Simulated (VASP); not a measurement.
Runs of VASP 6.6.1 on YN. The structure is cubic, space group Fm-3m (No. 225). The conventional cell has a = 4.877 Å, b = 4.877 Å, c = 4.877 Å, α = 90.00°, β = 90.00°, γ = 90.00°. Around Y (site symmetry m-3m) lie 6 N at 2.44 Å. N (site symmetry m-3m) is surrounded by 6 Y at 2.44 Å. 

```csv
task,level,potentials or basis,cell,cutoff (eV),smearing,gap on the mesh (eV),pressure (GPa)
relaxation of cell and atoms,PW91+D3(BJ),"VASP PAW PBE potentials, release 64 (Y_sv_GW, N_GW)",relaxed,630,fermi-dirac 0.02 eV,0.25,0.0
single point,PBE+TS,"VASP PAW PBE potentials, release 64 (Y_sv, N)",as given,520,tetrahedron,0.24,(a)
single point,PBEsol,"VASP PAW PBE potentials, release 64 (Y_sv, N)",as given,520,gaussian 0.02 eV,(b),-2.2
relaxation of the atoms,RPBE+D3,"VASP PAW PBE potentials, release 64 (Y_sv, N_s)",atoms relaxed from: cell strained at random at fixed volume,400,gaussian 0.05 eV,0.17,1.8
```

Alike in all rows: no spin polarisation; k mesh 9 × 9 × 9.

Problem. Estimate the missing entries.

Solution. (a) -4.2; (b) 0.15.

Caveats: an odd mesh through Γ misses points on the zone boundary, where band edges often lie; the PAW data sets were made with another functional, which shifts forces and pressure a little (some runs); the relaxation stopped at its first step, so nothing moved (some runs).

A k mesh can miss the band edges, and the runs leave out spin-orbit coupling on Y.

Run times: 4 timed runs behind this (inputs of 2 atoms) took 12 to 42 s of wall time each, on one MPI rank of Intel Xeon 6975P-C (Granite Rapids). Among them: PBEsol single point, 12 s; PW91+D3(BJ) cell relaxation, 19 s; RPBE+D3 relaxation, 42 s. Launch command of the longest: `mpirun -np 1 vasp_std > vasp.out`. This isn't a like-for-like benchmark. The hosts were shared with other jobs.
